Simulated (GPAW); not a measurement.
The system is SbAs.

```
CELL_PARAMETERS angstrom
2.03271 1.17359 3.71659
-2.03271 1.17359 3.71659
0.00000 -2.34718 3.71659
ATOMIC_POSITIONS crystal
Sb 0.77090 0.77090 0.77090
As 0.22910 0.22910 0.22910
```

The cell is a database's computed one.

Base run:

| Property | Result |
| --- | --- |
| Program | GPAW 26.7.0 |
| Functional | r2SCAN |
| Potentials or basis | GPAW PAW data sets (gpaw-data 1.2.1) |
| Cutoff | 450 eV |
| Basis | pw |
| k mesh | 6 × 6 × 6 |
| Occupations | fermi-dirac, width 0.05 eV |
| Spin | no spin polarisation |

Its results: band gap on the k mesh none (metal or under the smearing width); pressure -1.4 GPa; largest force 0.117 eV/Å.

Q: The run is repeated on the same cell with these changes: functional from r2SCAN to LDA; potentials or basis from GPAW PAW data sets (gpaw-data 1.2.1) to the program's PAW data sets (release 1.2.1) made for this functional. What comes out?

A: Band gap on the k mesh none (metal or under the smearing width); pressure -4.3 GPa; largest force 0.058 eV/Å.

Caveats: the cutoff is short for stress and forces, so pressures can be off by a GPa or more; the PAW data sets were made with another functional, which shifts forces and pressure a little (some runs).

Wall-clock times with 2 atoms in the input: LDA single point, 7.9 s on one thread of Intel Xeon 6975P-C (Granite Rapids); r2SCAN single point, 44 s on one thread of AMD EPYC 7R43 (Zen 3). The times give a sense of scale, and aren't a controlled comparison. The hosts were shared with other jobs, which can slow a run.
